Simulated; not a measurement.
Sensitivity of the gradients in Rb2Pb2O3 to the input

Cell: a computed structure from the Materials Project (it need not be an observed phase).

```cif
data_Rb2Pb2O3
_symmetry_space_group_name_H-M 'I2_13'
_symmetry_Int_Tables_number 199
_cell_length_a 8.7642
_cell_length_b 8.7642
_cell_length_c 8.7642
_cell_angle_alpha 90.000
_cell_angle_beta 90.000
_cell_angle_gamma 90.000
loop_
_atom_site_label
_atom_site_type_symbol
_atom_site_symmetry_multiplicity
_atom_site_Wyckoff_symbol
_atom_site_fract_x
_atom_site_fract_y
_atom_site_fract_z
Rb Rb 8 a 0.2342 0.2342 0.2342
Pb Pb 8 a 0.0019 0.0019 0.0019
O O 12 b 0.5000 0.7500 0.4756
```

One atom of each set is listed; the run and its k-mesh use a cell of 14 atoms with edges of 7.59, 7.59, 7.59 Å.

Reference run. All values are calculated (DFT, PBE, plane waves and PAW, scalar-relativistic, 420 eV cutoff, Γ-centred 4×4×4 k-points, Fermi–Dirac smearing 0.02 eV), not measured.

(1) The input is changed as follows: `kpoints.mp_grid.grid`: [4, 4, 4] → [3, 3, 3]; `crystal.symmetry`: not typed → {detect: false}. What happens to V_zz (10²¹ V/m²) and η?

## Answers

(1) 

| site | V_zz reference | η reference | V_zz changed | η changed |
| --- | --- | --- | --- | --- |
| Rb | 2.16 | 0.00 | 2.16 | 0.00 |
| Pb | -25.8 | 0.00 | -25.9 | 0.00 |
| O | 9.63 | 0.08 | 9.61 | 0.08 |

The largest change of V_zz is on Pb, from -25.8 to -25.9. SCF iterations: 7 and 8. In the changed run the k-mesh is coarser than the standard one, yet the gradients stay close to the reference.

On the reference run: The largest force is 0.3 eV/Å, so the atoms aren't at the calculated equilibrium and relaxing them would move these values. Spin–orbit coupling is left out, which by the program's warning shifts gradients at and beside heavy atoms such as Pb by some per cent, and by up to a factor of two.

Of two timed runs behind this (inputs of 14 atoms), the shorter took 15 s of wall time and the longer 29 s, on one thread of Intel Xeon 6975P-C (Granite Rapids). Launch command: `dft run input.yaml --threads 1 --pin off --max-ram 2560MiB --backend cpu --events-out ev --progress --plain --runs-dir out`. The hosts were shared with other jobs. The program was a development build.
